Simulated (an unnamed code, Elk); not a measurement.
**How settings move the results for HgPd**

```
Hg Pd
1.0
     3.06139    0.00000    0.00000
     0.00000    3.06139    0.00000
     0.00000    0.00000    3.77477
Hg Pd
1 1
Direct
  0.00000 0.00000 0.00000
  0.50000 0.50000 0.50000
```

Atom numbers follow the list: Hg1, Pd2.

Structure from Materials Project entry mp-2685 (possibly hypothetical), not relaxed further.

Spin polarisation is left out, and whether a magnetic state lies lower isn't shown here.

No spin–orbit coupling, which matters for the heavy atoms here.

Sphere radii of the base run: Hg 2.59, Pd 2.41 bohr.

Method: DFT, PBE, all-electron APW+lo, Dirac cores, scalar-relativistic bands in Elk 11.2.3 with local patches.

Sampling and basis: a Γ-centred 9×9×8 k mesh, Fermi–Dirac smearing of 0.0272 eV, R·Kmax = 8 on the mean sphere radius, lmax = 10, no spin polarisation; the unnamed code's LAPW agrees with Elk's plain run of this crystal in finding no gap (where the two part, Elk's levels and gaps are left out). One setting is then changed at a time.

| rgkmax | free energy less the base's (meV/atom) | Hg1 1s below the Fermi level (eV) | charge in the sphere of Hg1 (e) | loops | basis size at Γ |
| --- | --- | --- | --- | --- | --- |
| 8.0 (base) | 0.0 | 83047.07 | 78.511 | 20 | 170 |
| 4 | 14507 | 83046.32 | 78.401 | 19 | 54 |
| 10 | -99.6 | 83047.08 | 78.517 | 21 | 288 |
| 8.5 | -55.3 | 83047.07 | 78.514 | 20 | 182 |

Wall times with 2 atoms in the input: unnamed code, 1.8 min, on one thread (processor not recorded). The unnamed code was a development build.
